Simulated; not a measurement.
Input and command of a calculation (plane waves; scalar-relativistic PAW potentials unless the input names others):

```yaml
crystal:
  lattice:
    - [3.3715803566, 0.0, 0.0]
    - [-1.6857901783, 2.9198742397, 0.0]
    - [0.0, 0.0, 44.042630523]
  atoms:
    - { symbol: S, position: [0.0, 0.0, 0.3981808555] }
    - { symbol: Ti, position: [0.3333333333, 0.6666666667, 0.4307406653] }
    - { symbol: S, position: [0.6666666667, 0.3333333333, 0.4629886257] }
    - { symbol: S, position: [0.6666666667, 0.3333333333, 0.5370113819] }
    - { symbol: Ti, position: [0.3333333333, 0.6666666667, 0.5692593317] }
    - { symbol: S, position: [0.0, 0.0, 0.6018191398] }
  periodic: [true, true, false]
basis:
  ecutwfc: 420
kpoints:
  mp_grid: { grid: [15, 15, 1] }
hamiltonian:
  x: pbe
  dispersion: d3bj
scf:
  occupations: { method: gaussian, width: 0.1 }
  max_iter: 60
output:
  forces: true
  eigenvalues: true
  stress: true
```

```bash
dft run input.yaml --threads 2 --pin off --max-ram 6144MiB --backend cpu --events-out ev --progress --plain --runs-dir out
```

Task: Will this input run?

Result: The program refuses it, because of a misspelt key (the key hamiltonian.xc typed as x). With the key spelt rightly it is accepted.

Abridged log:
```
Error: YAML parse error: error: line 19 column 3: unknown field `x`, expected one of xc, dispersion, noncollinear_xc, pseudopotentials, hubbard, deformation_potential_offset, integrals
  --> <input>:19:3
   |
17 |   mp_grid: { grid: [15, 15, 1] }
18 | hamiltonian:
19 |   x: pbe
   |   ^ unknown field `x`, expected one of xc, dispersion, noncollinear_xc, pseudopotentials, hubbard, deformation_potential_offset, integrals
20 |   dispersion: d3bj
21 | scf:
   |
```